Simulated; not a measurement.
**RbLaS₂: all-electron results**

```
Rb La S
1.0
     2.15675    1.24520    7.65905
    -2.15675    1.24520    7.65905
     0.00000   -2.49040    7.65905
Rb La S
1 1 2
Direct
  0.00000 0.00000 0.00000
  0.50000 0.50000 0.50000
  0.76696 0.76696 0.76696
  0.23304 0.23304 0.23304
```

Atom numbers follow the list: Rb1, La2, S3, S4.

Structure from Materials Project entry mp-9361 (possibly hypothetical), not relaxed further.

No spin–orbit coupling, which matters for the heavy atoms here.

Levels of theory: DFT, PBE, all-electron LAPW, scalar-relativistic; DFT, PBE, PAW with the program's default frozen-core files, scalar-relativistic; DFT, PBE, all-electron PAW with datasets made for the crystal, scalar-relativistic.

For LAPW: a Γ-centred 7×7×7 k mesh, Fermi–Dirac smearing of 0.02 eV, basis error target 1 meV/atom, no spin polarisation. PAW takes a cutoff of 420 eV at this cell. The crystal-made all-electron datasets (AE datasets) take a cutoff of 240 eV at this cell. The runs share mesh, smearing and spin set-up. Values come from LAPW unless marked.

Spin–orbit coupling is left out, which moves gradients at and beside heavy atoms by some per cent and at worst by a factor of two.

| Quantity | Value |
| --- | --- |
| Pressure at this cell | 0.31 GPa |
| Stress xx, yy, zz (compression positive) | 0.33, 0.33, 0.26 GPa |
| Smallest direct gap on the path | 2.86 eV |
| Bader charges (from the PAW run) | Rb1 +0.79, La2 +1.85, S3 -1.32 e |
| Band gap | 2.65 eV, indirect from Γ to F (0.5, 0, 0.5) |
| Volume per atom | 30.85 Å³ |

Q: Field gradients Vzz (crystal-made datasets): what does the calculation give?

A: Rb1 -4.42 (η = 0.00), La2 6.71 (η = 0.00), S3 0.43 (η = 0.00) in 10²¹ V/m².

Q: Predict this quantity. Largest force.

A: 0.035 eV/Å on S3.

Q: Löwdin charges (with 0.10 e of the cell spilling out of the atomic basis, so their sizes and signs hang on that basis): what does the calculation give?

A: Rb1 0.75, La2 0.64, S3 -0.65 e.

Run times: 3 timed runs behind this (inputs of 4 atoms) took 39 to 78 s of wall time each, on one thread of Arm Neoverse V2. Launch command: `dft run input.yaml --threads 1 --pin off --max-ram 4096MiB --backend cpu --events-out ev --progress --plain --runs-dir out`. The hosts were shared with other jobs. The program was a development build.
